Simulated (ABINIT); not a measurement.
MgSe:

```
CELL_PARAMETERS angstrom
0.00000 2.72550 2.72550
2.72550 0.00000 2.72550
2.72550 2.72550 0.00000
ATOMIC_POSITIONS crystal
Se 0.50000 0.50000 0.50000
Mg 0.00000 0.00000 0.00000
```

Base run:

```yaml
Program: ABINIT 10.8.3 (patched build)
Functional: r2SCAN
Potentials_or_basis: JTH PAW PBE v2.0
Cutoff: 626 eV
k_mesh: 8 × 8 × 8
Occupations: fermi-dirac, width 0.05 eV
Spin: no spin polarisation
```

Its results: band gap on the k mesh 2.49 eV, indirect (least direct gap 3.53 eV); pressure 0.8 GPa.

Q: The run is repeated on the same cell with these changes: functional from r2SCAN to PBEsol; cutoff from 626 eV to 517 eV; fine-grid cutoff from 1224.51 eV to 1034.03 eV. What comes out?

A: Band gap on the k mesh 1.75 eV, indirect (least direct gap 2.51 eV); pressure -0.2 GPa.

Caveats: the PAW data sets were made with another functional, which shifts forces and pressure a little.

Wall-clock times with 2 atoms in the input: PBEsol band structure, 72 s; r2SCAN band structure, 4.9 min. They ran on one thread of Intel Xeon Platinum 8259CL (Skylake/Cascade Lake). This isn't a like-for-like benchmark. The hosts were shared with other jobs, which can slow a run.
